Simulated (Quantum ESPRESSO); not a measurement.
Sn2Pt, 3 atoms in the cell. The typed cell holds 3 atoms: a = 4.543 Å, b = 4.543 Å, c = 4.543 Å, α = 60.00°, β = 60.00°, γ = 60.00°.  The cell isn't the ideal one: atoms moved at random, drawn with an rms of 0.05 Å.

| Item | Value |
| --- | --- |
| Program | Quantum ESPRESSO 7.5 |
| Task | single point |
| Functional | PBE |
| Potentials or basis | SSSP 1.3 efficiency PBE |
| Cutoff | 816 eV |
| Density cutoff | 6531 eV |
| k mesh | 7 × 7 × 7 |
| Occupations | fermi-dirac, width 0.05 eV |
| Spin | no spin polarisation |
| Mixing beta | 0.5 |
| Most SCF iterations | 120 |
| SCF threshold | 6e-10 Ry |

Potentials or basis: SSSP 1.3 efficiency PBE.

The run is started by

```console
$ OMP_NUM_THREADS=1 pw.x -in pw.in > pw.out
```

Hardware: 1 thread of Arm Neoverse V1, on a shared host.

Task: How long does it take, and how much memory?

Result: Wall time 7.1 min on 1 thread of Arm Neoverse V1 (shared host), peak memory 0.59 GiB. Counts: scf iterations 11, bands 31, k points 172, g dense 79231.
